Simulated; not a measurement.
MnSe:

```
CELL_PARAMETERS angstrom
0.00000 2.73429 2.73429
2.73429 0.00000 2.73429
2.73429 2.73429 0.00000
ATOMIC_POSITIONS crystal
Se 0.50000 0.50000 0.50000
Mn 0.00000 0.00000 0.00000
```

The cell is a database's computed one.

Base run:

```yaml
Program: an electronic-structure code
Functional: PBE
Potentials_or_basis: all-electron LAPW, scalar-relativistic
Cutoff: 232 eV (chosen from the basis error)
Basis_error_allowed: 0.001 eV/atom
k_mesh: 8 × 8 × 8
Occupations: gaussian, width 0.025 eV
Spin: collinear spin, ferromagnetic start
Starting_moments: "[0.0, 4.0] μB"
```

Its results: pressure -2.6 GPa; net moment 4.70 μB per cell; site moments Se +0.12; Mn +4.42 μB.

Question: The run is repeated on the same cell with these changes: functional from PBE to LDA; occupations from gaussian, width 0.025 eV to fermi-dirac, width 0.05 eV. What comes out?

Answer: Pressure -9.2 GPa; net moment 4.65 μB per cell; site moments Se +0.14; Mn +4.34 μB.

Caveats: a cell with one magnetic atom can't hold antiferromagnetic order, which such compounds often take.

Wall times with 2 atoms in the input: PBE single point, 10 s; LDA band structure, 15 s. They ran on 2 threads of Arm Neoverse V1. Each time covers all that its run computed. The hosts were shared, so the times are rough. The program was a development build.
